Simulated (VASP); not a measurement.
# Optical spectrum of independent particles by functional: sulfides

VASP 6.6.1; each system has one starting cell and one k mesh. ENCUT: 300 to 320 eV.

LDA runs on LDA potentials, the others on PBE ones.

ε at zero frequency, electronic:

| System | Space group | k mesh | LDA | PBE | PBEsol | r2SCAN |
|---|---|---|---|---|---|---|
| Na₂S | Fm-3m | 10 × 10 × 10 | 4.03 | 3.80 | 3.91 | 3.40 |
| SiS₂ | Ibam | 6 × 6 × 6 | 5.16 | 4.93 | 5.05 | 4.54 |
| ZnS | R3m | 6 × 6 × 6 | 6.77 | 6.36 | 6.61 | 5.64 |
| ZrS₂ | P-3m1 | 10 × 10 × 6 | 10.99 | 10.17 | 10.61 | 8.62 |
| MoS₂ | P6_3/mmc | 10 × 10 × 2 | 14.26 | 13.94 | 14.09 | 12.93 |
| SnS₂ | P-3m1 | 10 × 10 × 6 | 9.41 | 8.71 | 9.08 | 7.61 |
| WS₂ | R3m | 6 × 6 × 6 | 13.61 | 13.26 | 13.46 | 12.26 |
| WS₂ | P6_3/mmc | 10 × 10 × 2 | 12.76 | 12.41 | 12.58 | 11.52 |
| PtS₂ | P-3m1 | 6 × 6 × 4 | 18.50 | 17.01 | 17.83 | 15.06 |
| PbS | Cmcm | 4 × 4 × 4 | 14.21 | 13.06 | 13.72 | 11.14 |

LDA above PBE for every system; PBEsol above PBE for every system; r2SCAN below PBE for every system.

Direct gap on the mesh (eV):

| System | Space group | k mesh | LDA | PBE | PBEsol | r2SCAN |
|---|---|---|---|---|---|---|
| Na₂S | Fm-3m | 10 × 10 × 10 | 2.24 | 2.47 | 2.36 | 3.06 |
| SiS₂ | Ibam | 6 × 6 × 6 | 2.91 | 3.09 | 3.03 | 3.50 |
| ZnS | R3m | 6 × 6 × 6 | 1.96 | 2.19 | 2.06 | 2.76 |
| ZrS₂ | P-3m1 | 10 × 10 × 6 | 1.53 | 1.64 | 1.59 | 1.96 |
| MoS₂ | P6_3/mmc | 10 × 10 × 2 | 1.87 | 1.87 | 1.87 | 1.99 |
| SnS₂ | P-3m1 | 10 × 10 × 6 | 1.77 | 1.97 | 1.88 | 2.30 |
| WS₂ | R3m | 6 × 6 × 6 | 1.89 | 1.90 | 1.89 | 2.03 |
| WS₂ | P6_3/mmc | 10 × 10 × 2 | 2.07 | 2.09 | 2.08 | 2.21 |
| PtS₂ | P-3m1 | 6 × 6 × 4 | 1.38 | 1.50 | 1.44 | 1.67 |
| PbS | Cmcm | 4 × 4 × 4 | 1.51 | 1.65 | 1.57 | 1.94 |

LDA below PBE for every system; r2SCAN above PBE for every system.

Limits: The pull between electron and hole is left out; ε is a mean over the tensor's diagonal, which can differ by direction outside cubic crystals; the onset follows the functional's gap, which semilocal functionals make too small; spin-orbit coupling is left out, which matters most with heavy elements; the meshes are coarse for spectra: peaks stand apart that denser ones merge, and ε at zero frequency can come out too high, most of all with small gaps.

## Input for WS₂ under LDA

INCAR:
```
ALGO = Normal
CSHIFT = 0.1
EDIFF = 1E-7
ENCUT = 300
GGA = CA
ISMEAR = 0
KPAR = 4
LASPH = T
LCHARG = F
LOPTICS = T
LWAVE = T
NBANDS = 33
NEDOS = 2000
PREC = Accurate
SIGMA = 0.02
```

KPOINTS:
```
k-points
0
Gamma
  6 6 6
```

POSCAR:
```
WS2
1.0
    1.5790000000      0.9116360751      6.1633333333
   -1.5790000000      0.9116360751      6.1633333333
    0.0000000000     -1.8232721501      6.1633333333
W S
1 2
Direct
    0.0000000000      0.0000000000      0.0000000000
    0.5810000000      0.5810000000      0.5810000000
    0.7503000000      0.7503000000      0.7503000000
```

Commands:
```
cat potpaw_LDA.64/W_sv/POTCAR potpaw_LDA.64/S/POTCAR > POTCAR
mpirun -np 4 vasp_std > vasp.out
```

Timing: 40 timed runs behind this (inputs of 3 to 6 atoms) took 8.6 s to 9.9 min of wall time each (median 23 s), on 4 MPI ranks of various AMD EPYC and Intel Xeon processors. The hosts were shared with other jobs, which can slow a run.
